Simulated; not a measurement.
**Sr2CoMoO6: settings compared**

Run with:

```bash
dft run input.yaml --threads 1 --pin off --max-ram 2560MiB --backend cpu --events-out ev --progress --plain --runs-dir out
```

The input file (plane waves):

```yaml
crystal:
  lattice:
    - [0.0, 4.015839, 4.015839]
    - [4.015839, 0.0, 4.015839]
    - [4.015839, 4.015839, 0.0]
  atoms:
    - { symbol: Mo, position: [0.0, 0.0, 0.0] }
    - { symbol: O, position: [0.75, 0.25, 0.25] }
    - { symbol: O, position: [0.25, 0.75, 0.25] }
    - { symbol: O, position: [0.25, 0.75, 0.75] }
    - { symbol: O, position: [0.75, 0.25, 0.75] }
    - { symbol: O, position: [0.25, 0.25, 0.75] }
    - { symbol: O, position: [0.75, 0.75, 0.25] }
    - { symbol: Co, position: [0.5, 0.5, 0.5] }
    - { symbol: Sr, position: [0.25, 0.25, 0.25] }
    - { symbol: Sr, position: [0.75, 0.75, 0.75] }
  symmetry: { tolerance: 0.0003 }
kpoints:
  mp_grid: { grid: [4, 4, 4], shift: [0, 0, 0] }
magnetization:
  spin_polarized: false
scf:
  occupations: { method: fermi_dirac }
hamiltonian:
  pseudopotentials: { kind: paw }
  xc: pbesol
total_charge: 1
basis:
  ecutwfc: 420
output:
  forces: true
  stress: true
  eigenvalues: true
```

Origin of the cell: a database entry, scaled a little.

The smearing width isn't typed, so it takes its default of 0.1 eV.

Output of this run (shortened):

```
SCF iter   1: F=—  HF=-20357.805219 eV  Δρ=1.16e-1  dr2=1.44e1  defer=3
SCF iter   2: F=—  HF=-20357.116931 eV  Δρ=4.13e-2  dr2=2.24e0  defer=4
SCF iter   3: F=—  HF=-20356.970277 eV  Δρ=1.30e-2  dr2=2.41e-1  defer=4
SCF iter   4: F=—  HF=-20356.954843 eV  Δρ=2.59e-3  dr2=7.39e-3  defer=6
SCF iter   5: F=—  HF=-20356.954048 eV  Δρ=8.60e-4  dr2=7.80e-4  defer=6
SCF iter   6: F=—  HF=-20356.954008 eV  Δρ=2.21e-4  dr2=9.47e-5  defer=6
SCF iter   7: F=—  HF=-20356.954013 eV  Δρ=8.81e-5  dr2=1.55e-5  defer=6
SCF iter   8: F=—  HF=-20356.954012 eV  Δρ=3.60e-5  dr2=1.68e-6  defer=6
SCF iter   9: F=-20356.954012 eV  HF=-20356.954012 eV  Δρ=7.78e-6  dr2=7.33e-8
SCF 1 converged in 9 iterations: F = -20356.954012 eV  dr2 = 7.33e-8
SCF converged after 9 iterations
Free energy (F): -20356.954012 eV
Harris-Foulkes:  -20356.954012 eV  (|F-HF|=4.77e-8)
Internal energy: -20356.840995 eV  (E = F + TS)
E sigma→0 (E₀):  -20356.897504 eV
Entropy (-TS):   -0.113017 eV (-11.302 meV/atom)
Fermi energy:    9.600671 eV
--- Per-component energies (eV) ---
  E_band       = -700.865742
  E_kinetic    = 2382.725418
  E_local      = -8322.207190  (includes V_loc(G=0)·N_el)
  E_nonlocal   = 1282.160576
  E_hartree    = 3078.238161
  E_xc         = -1103.394286
  E_vxc        = -1294.368955  (∫ρ·V_xc dr)
  E_paw        = -10814.305120  (= ΣΔE_a)
  E_vpaw       = -905.649517  (= ΣTr[D̂ρ^β])
  E_aug_tail   = 0.014289  (compensation charges beyond the density's cutoff)
  E_ewald      = -6860.950983
  E_core_change = 0.878141  (= ΣΔE_core)
  E_smearing   = -0.113017  (= −TS)
  E_deformation_potential = 18.762364  (in the stress; not in F)
  Σ components = -20356.954012   (vs F -20356.954012, Δ=0.00e0)
--- Forces (eV/Å), atoms counted from 1 ---
  atom   1  Mo    -0.000000     0.000000    -0.000000
[… 4 lines left out …]
  atom   6  O      0.000000     0.000000    -0.769051
  atom   7  O      0.000000     0.000000     0.769051
  atom   8  Co     0.000000    -0.000000    -0.000000
  atom   9  Sr    -0.000000     0.000000    -0.000000
  atom  10  Sr     0.000000    -0.000000    -0.000000
  max |Σ_I F_I| component: 2.45e-16 eV/Å
--- Stress (GPa, compression-positive) ---
      -16.322442       0.000000       0.000000
        0.000000     -16.322442      -0.000000
       -0.000000       0.000000     -16.322442
  P = ⅓ Tr σ = -16.3224 GPa (-163.224 kbar)
```

The same input was run again with these changes:

1. `scf.eigensolver.kind` default → davidson; `scf.n_extra_bands` default → 16; `scf.convergence.dr2_threshold` default → 1.0e-08
2. `basis.ecutrho_ratio` default → 12; `scf.initial_density.chi_scale` default → 0.0; `basis.ecutwfc` 420 → "350 eV"
3. `kpoints.mp_grid.shift` [0, 0, 0] → [0.5, 0.5, 0.5]; `scf.convergence.dr2_threshold` default → 0.0001
4. `basis.xc_grid` default → 1

| run | end | SCF iterations | P (GPa) | max force component (eV/Å) | moment (μB) | ΔE(σ→0) (meV/atom) |
| --- | --- | --- | --- | --- | --- | --- |
| base | converged | 9 | – | 0.769 | – | 0 |
| 1 | converged | 10 | – | 0.769 | – | 0.00 |
| 2 | converged | 9 | – | 0.794 | – | 63.32 |
| 3 | converged | 7 | – | 0.764 | – | 2.55 |
| 4 | converged | 9 | – | 0.769 | – | -0.01 |

Energies are compared only where functional, datasets, charge and starting cell are the same.

Not properties of the system: run 2 (too coarse or loose: `basis.ecutwfc` = "350 eV").

Caveats of the base run: charged cell with a uniform background, whose pressure depends on convention; no spin polarisation, so a magnetic state may lie lower; the k mesh is coarse if the cell is a metal.

Run 2: the cutoff lies below the datasets' advice.
Run 3: the SCF threshold is loose for forces; the k mesh keeps only part of the crystal's symmetry; the printed levels are not confirmed.

The base run took 4.1 s of wall time on 1 CPU thread(s) of a shared host, from the program's own first density.
